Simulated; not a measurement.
# Stationary points along a deformation path in RbCaH3

Level of theory: DFT PBE, scalar-relativistic, plane waves, PAW. The runs took a 420 eV cutoff, a Γ-centred 6×6×6 mesh and Gaussian smearing (0.05 eV). No spin polarisation. Energies are free energies at this smearing, counted from the undisturbed cell; pressure is positive in compression.

Reference structure (as given, not relaxed at this level; it stands at -0.1 GPa, and it needn't be the usual structure):

```
Rb Ca H
1.0
     4.54700    0.00000    0.00000
     0.00000    4.54700    0.00000
     0.00000    0.00000    4.54700
Rb Ca H
1 1 3
Direct
  0.00000 0.00000 0.00000
  0.50000 0.50000 0.50000
  0.00000 0.50000 0.50000
  0.50000 0.00000 0.50000
  0.50000 0.50000 0.00000
```

At fixed volume and fractional coordinates, lengths along (0.577, 0.577, 0.577) are scaled against those across it; ρ is that ratio over its starting value. V = 18.802 Å³/atom. Δσ is the stress along the axis less the mean stress across it (compression positive).

```csv
ρ,ΔE (meV/atom),Δσ (GPa),space group
0.500,875.4,41.37,R-3m
0.600,425.2,23.68,R-3m
0.710,180.4,14.10,R-3m
0.850,38.8,6.23,R-3m
0.930,7.6,2.69,R-3m
1.000,0.0,0.00,Pm-3m
1.080,8.2,-2.69,R-3m
1.200,44.7,-6.16,R-3m
1.410,155.4,-11.44,R-3m
1.700,373.1,-18.61,R-3m
2.000,656.9,-26.20,R-3m
```

Task: How does the stress give the slope of the energy, and where is the energy stationary?

Result: Along the path d ln(length) is 2/3 d ln ρ on the axis and −1/3 d ln ρ across it, so dE/d ln ρ = −(2/3) V Δσ: the energy falls with ρ where Δσ is positive. Δσ vanishes or changes sign at ρ = 1.000 (Pm-3m), a minimum at 0.0 meV/atom. Pairs of stationary points between two samples would go unseen, and could change a minimum read from distant neighbours into a maximum. At ρ = 1.000 the cell is cubic, where symmetry alone makes the stress isotropic and the slope zero.

Task: Which shear constant sets the curvature at ρ = 1?

Result: For a cubic crystal E/V = (2/3) C (ln ρ)² with C = C44, so Δσ = −2C ln ρ. The parabola of Δσ against ln ρ through ρ = 0.930, 1 and 1.080 gives C ≈ 18.0 GPa with the ions clamped, rough because the steps are large.

Time and hardware: 11 of the runs behind this (PBE single point; inputs of 5 atoms) took 1.7 to 3.5 s of wall time each (median 2.6 s), on one thread (processor not recorded). The program was a development build.
